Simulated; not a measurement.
# MgCl2: straining the crystal, biaxial strain in the a-b plane

One table from this session's results is given with a row withheld; the runs are named, their logs left out.

Method: DFT PBE, scalar-relativistic, plane waves, PAW.

**The structure to begin with**

Symmetry: P-3m1, No. 164, trigonal system. The conventional cell has a = 3.644 Å, b = 3.644 Å, c = 5.957 Å, α = 90.00°, β = 90.00°, γ = 120.00°. Around Mg (site symmetry -3m) lie 6 Cl at 2.51 Å. Cl (site symmetry 3m) is surrounded by 3 Mg at 2.51 Å.

Coordinates:

```xyz
3
Lattice="3.6443 0.0000 0.0000 -1.8222 3.1561 0.0000 0.0000 0.0000 5.9572" Properties=species:S:1:pos:R:3 pbc="T T T"
Mg    0.0000    0.0000    0.0000
Cl    0.0000    2.1041    1.3641
Cl    1.8222    1.0520    4.5930
```

The structure comes from the Materials Project (structure only).

The first run:

(A quick probe on a coarse mesh, which set the mesh and smearing, is not shown.)

File input.yaml:

```yaml
crystal:
  lattice:
    - [3.6443358841, 0.0, 0.0]
    - [-1.8221679421, 3.1560874556, 0.0]
    - [0.0, 0.0, 5.95717175]
  atoms:
    - { symbol: Mg, position: [0.0, 0.0, 0.0] }
    - { symbol: Cl, position: [0.33333333, 0.66666667, 0.22899248] }
    - { symbol: Cl, position: [0.66666667, 0.33333333, 0.77100752] }
basis:
  ecutwfc: 420
kpoints:
  mp_grid: { grid: [9, 9, 4] }
hamiltonian:
  xc: pbe
scf:
  occupations: { method: gaussian, width: 0.02 }
output:
  forces: true
  stress: true
  eigenvalues: true
relax:
  adjacent_minimum: "off"
  f_tol: 0.005
  max_steps: 80
  cell: { stress_tol: 0.05 }
```

Among the steps run: Full relaxation; Second relaxation; The unstrained reference; Band edges over the zone; Strain -2.0 %; The gap over the whole zone at -2.0 %; The cell strained by +2.0 %; Seeking the band edges at +2.0 %; At -4.0 %; Seeking the band edges at -4.0 %; At +4.0 %; Band edges over the zone at +4.0 %; Strain -6.0 %; The gap over the whole zone at -6.0 %; At +6.0 %; Seeking the band edges at +6.0 %.

One of the session's tables, all rows but one given; the rest of the session is left out.

It belongs to the step «Energy, stress and gap against strain». Lengths are those of the vectors of the cell that was run; stresses in GPa:

| strain (%) | ΔE (meV/atom) | a (Å) | b (Å) | c (Å) |
| --- | --- | --- | --- | --- |
| -6.0 | 48.6 | 3.454 | 3.454 | 7.045 |
| -4.0 | 20.5 | 3.528 | 3.528 | 6.963 |
| -2.0 | ? | ? | ? | ? |
| +0.0 | 0.0 | 3.675 | 3.675 | 6.800 |
| +2.0 | 4.5 | 3.748 | 3.748 | 6.718 |
| +4.0 | 17.1 | 3.822 | 3.822 | 6.636 |
| +6.0 | 36.8 | 3.895 | 3.895 | 6.554 |

Q: Estimate the row for strain (%) = -2.0 from the others.

Worked estimate for «ΔE (meV/atom)». A straight line through the neighbours (-4.0, 20.5) and (0.0, 0.0) gives 20.5 + (0.0 − 20.5) × (-2.0 + 4.0) / (0.0 + 4.0) = 10.2; a parabola fitted to 4 rows on both sides gives 4.8.

The run gave: ΔE (meV/atom): 4.9; a (Å): 3.601; b (Å): 3.601; c (Å): 6.887. In «ΔE (meV/atom)» the line misses by +5.3 and the parabola by -0.1.

ΔE is over the unstrained cell. Stress in GPa, positive in compression, on the Cartesian axes of the input.

Caveats from the session: One edge grew alone, across layers that this level holds without a dispersion term. Layers here are held mostly by dispersion, which this level lacks, so their spacing and the stiffness across them are unreliable there.

Time and hardware: 17 timed runs behind this (inputs of 3 atoms) took 1.3 to 31 s of wall time each (median 4.3 s), on one thread (processor not recorded). For example: PBE single point (2 runs), 1.3 to 1.7 s each; PBE cell relaxation (8 runs), 5.4 to 31 s each. The times give a sense of scale, and aren't a controlled comparison. The program was a development build.
